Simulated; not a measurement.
Input of a run:

File input.yaml:

```yaml
crystal:
  lattice:
    - [3.37034897, 0.0, 0.0]
    - [0.0, 3.37034897, 0.0]
    - [0.0, 0.0, 3.37034897]
  atoms:
    - { symbol: Sc, position: [0.5, 0.5, 0.5] }
    - { symbol: Al, position: [0.0, 0.0, 0.0] }
hamiltonian:
  xc: pbe
  pseudopotentials: { kind: paw }
  hubbard: { sites: [{ species: Sc, l: d, u_eff: 8.0 }] }
kpoints:
  mp_grid: { grid: [8, 8, 8] }
scf:
  occupations: { method: fermi_dirac, width: 0.05 }
output:
  forces: true
  stress: true
  eigenvalues: true
```

Potentials or basis: built-in PAW.

Command:

```console
$ dft run input.yaml --threads 2 --pin off --max-ram 5632MiB --backend cpu --events-out ev --progress --plain --runs-dir out
```

(1) Predict the band gap on the k mesh.

(2) Estimate the pressure.

Results:

(1) none (metal or under the smearing width).

(2) 13.6 GPa.

Caveat: U without spin polarisation on a metal has little footing; the U is typed as a test and isn't derived for this compound.

The PBE+U single point behind this (2 atoms in its input) took 1.2 s of wall time on 2 threads of Arm Neoverse V1, with a peak memory of 0.29 GiB. The host was shared with other jobs. The program was a development build.
